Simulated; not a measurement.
**ZrIr2: computed properties**

The calculation used DFT PBE, scalar-relativistic, plane waves, PAW.

Cutoff 420 eV; k points 8×8×8 on the computed 6-atom cell (Γ-centred); Gaussian smearing, width 0.10 eV; no spin polarisation.

The structure is relaxed at this level of theory with its symmetry kept. Whether it is the stable form of this composition wasn't checked.

```cif
data_structure
_symmetry_space_group_name_H-M 'P 1'
_symmetry_Int_Tables_number 1
_cell_length_a 5.2491
_cell_length_b 5.2491
_cell_length_c 5.2491
_cell_angle_alpha 60.000
_cell_angle_beta 60.000
_cell_angle_gamma 60.000
_cell_volume 102.27
loop_
_atom_site_label
_atom_site_type_symbol
_atom_site_fract_x
_atom_site_fract_y
_atom_site_fract_z
_atom_site_occupancy
Zr1 Zr 0.50000 0.50000 0.50000 1
Zr2 Zr 0.75000 0.75000 0.75000 1
Ir1 Ir 0.12500 0.12500 0.12500 1
Ir2 Ir 0.62500 0.12500 0.12500 1
Ir3 Ir 0.12500 0.12500 0.62500 1
Ir4 Ir 0.12500 0.62500 0.12500 1
```

Question: Formation energy from the elements' standard states (uncorrected)?

Answer: -0.684 eV/atom.

Question: Density of states at the Fermi level?

Answer: 6.05 states/eV per cell.

Question: Löwdin character within 0.5 eV of the Fermi level?

Answer: Ir 5d 50 %, Zr 4d 36 %, unprojected 6 %.

Question: Bader charges (e)?

Answer: Zr (2 in the cell) 1.61, Ir (4 in the cell) -0.81.

Spin-orbit coupling is left out, which matters for the bands of heavy elements.

Cost: 1 run of about 2.7 core-minutes, on Intel Xeon Processor @ 2.50GHz (Skylake/Cascade Lake) (shared hosts).